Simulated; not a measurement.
Theory: DFT PBEsol, scalar-relativistic, plane waves, PAW. Settings: cutoff 420 eV, Γ-centred meshes no coarser than 0.19 Å⁻¹ for metals and 0.3 Å⁻¹ for insulators (2π included), Gaussian smearing.

These are static lattice energies at zero pressure. The comparison covers the computed candidates alone. The k mesh leaves about 4 meV/atom of noise in metals. Spin–orbit coupling is left out. No run is spin-polarised.

(1) Order these relaxed structures of PtSeS by energy, lowest first, with the energy over the lowest of them.
A.

```cif
data_structure
_symmetry_space_group_name_H-M 'P-62m'
_symmetry_Int_Tables_number 189
_cell_length_a 7.7223
_cell_length_b 7.7223
_cell_length_c 3.1930
_cell_angle_alpha 90.000
_cell_angle_beta 90.000
_cell_angle_gamma 120.000
_cell_volume 164.90
loop_
_atom_site_label
_atom_site_type_symbol
_atom_site_symmetry_multiplicity
_atom_site_Wyckoff_symbol
_atom_site_fract_x
_atom_site_fract_y
_atom_site_fract_z
_atom_site_occupancy
Pt1 Pt 3 g 0.50100 0.00000 0.50000 1
Se1 Se 3 f 0.25860 0.00000 0.00000 1
S1 S 2 c 0.33333 0.66667 0.00000 1
S2 S 1 b 0.00000 0.00000 0.50000 1
```

B.

```cif
data_structure
_symmetry_space_group_name_H-M 'P3m1'
_symmetry_Int_Tables_number 156
_cell_length_a 3.6674
_cell_length_b 3.6674
_cell_length_c 4.7597
_cell_angle_alpha 90.000
_cell_angle_beta 90.000
_cell_angle_gamma 120.000
_cell_volume 55.44
loop_
_atom_site_label
_atom_site_type_symbol
_atom_site_symmetry_multiplicity
_atom_site_Wyckoff_symbol
_atom_site_fract_x
_atom_site_fract_y
_atom_site_fract_z
_atom_site_occupancy
Pt1 Pt 1 b 0.33333 0.66667 0.00934 1
Se1 Se 1 a 0.00000 0.00000 0.73591 1
S1 S 1 c 0.66667 0.33333 0.25475 1
```

C.

```cif
data_structure
_symmetry_space_group_name_H-M 'P4/nmm:1'
_symmetry_Int_Tables_number 129
_cell_length_a 4.3050
_cell_length_b 4.3050
_cell_length_c 6.8463
_cell_angle_alpha 90.000
_cell_angle_beta 90.000
_cell_angle_gamma 90.000
_cell_volume 126.88
loop_
_atom_site_label
_atom_site_type_symbol
_atom_site_symmetry_multiplicity
_atom_site_Wyckoff_symbol
_atom_site_fract_x
_atom_site_fract_y
_atom_site_fract_z
_atom_site_occupancy
Pt1 Pt 2 c 0.50000 0.00000 0.13601 1
Se1 Se 2 c 0.50000 0.00000 0.48941 1
S1 S 2 a 0.00000 0.00000 0.00000 1
```

D.

```cif
data_structure
_symmetry_space_group_name_H-M 'P2_13'
_symmetry_Int_Tables_number 198
_cell_length_a 6.1239
_cell_length_b 6.1239
_cell_length_c 6.1239
_cell_angle_alpha 90.000
_cell_angle_beta 90.000
_cell_angle_gamma 90.000
_cell_volume 229.66
loop_
_atom_site_label
_atom_site_type_symbol
_atom_site_symmetry_multiplicity
_atom_site_Wyckoff_symbol
_atom_site_fract_x
_atom_site_fract_y
_atom_site_fract_z
_atom_site_occupancy
Pt1 Pt 4 a 0.55303 0.55303 0.55303 1
Se1 Se 4 a 0.05923 0.05923 0.05923 1
S1 S 4 a 0.34124 0.34124 0.34124 1
```

Answers

(1) B (0 meV/atom), C (453 meV/atom), D (612 meV/atom), A (921 meV/atom).

Run times: 8 of the runs behind this (PBEsol cell relaxation) took 9.4 s to 17 min of wall time each (median 80 s), on 1 to 2 threads of various AMD EPYC, Arm Neoverse and Intel Xeon processors (where recorded). Some hosts were shared, so the times are rough. The program was a development build.
